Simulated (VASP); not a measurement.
The system is PbI2.

```
Pb I
1.0
     4.55500    0.00000    0.00000
    -2.27750    3.94475    0.00000
     0.00000    0.00000    6.97700
Pb I
1 2
Direct
  0.00000 0.00000 0.00000
  0.66667 0.33333 0.73500
  0.33333 0.66667 0.26500
```

- Program: VASP 6.6.1
- Task: single point
- Functional: PBE
- Potentials or basis: VASP PAW PBE potentials, release 64 (Pb_d, I)
- Cutoff: 520 eV
- k mesh: 7 × 7 × 4
- Occupations: fermi-dirac, width 0.05 eV
- Spin: no spin polarisation

On this cell: pressure 1.8 GPa; largest force 0.172 eV/Å; band gap on the k mesh 2.22 eV, direct.

The same run follows on a disturbed copy (atoms moved at random, drawn with an rms of 0.05 Å):

```
Pb I
1.0
     4.55500    0.00000    0.00000
    -2.27750    3.94475    0.00000
     0.00000    0.00000    6.97700
Pb I
1 2
Cartesian
  0.0392 0.0412 -0.0211
  2.2709 1.2885 5.1294
  -0.0040 2.6730 1.8313
```

Task: What changes?

Result: The energy moves by +3.6 meV/atom; pressure 2.0 GPa; largest force 0.301 eV/Å; band gap on the k mesh 2.22 eV, direct.

Forces on the atoms (eV/Å):
```
Pb  -0.094 -0.061  0.083
I    0.057  0.135 -0.262
I    0.036 -0.073  0.180
```

Stress tensor (GPa, compression positive):
```
 2.20  0.03 -0.05
 0.03  1.67 -0.43
-0.05 -0.43  2.05
```

Caveats: spin-orbit coupling is left out, which as a rule narrows the gap of such compounds by several tenths of an eV; an odd mesh through Γ misses points on the zone boundary, where band edges often lie; this functional lacks dispersion, which binds the layers, so the pressure and a relaxed spacing across them are unreliable (some runs).

Cost: of two timed runs behind this (PBE single point; inputs of 3 atoms), the shorter took 44 s of wall time and the longer 2.4 min, on one MPI rank of Intel Xeon Platinum 8559C (Emerald Rapids). Launch command: `mpirun -np 1 vasp_std > vasp.out`. The hosts were shared with other jobs, which can slow a run.
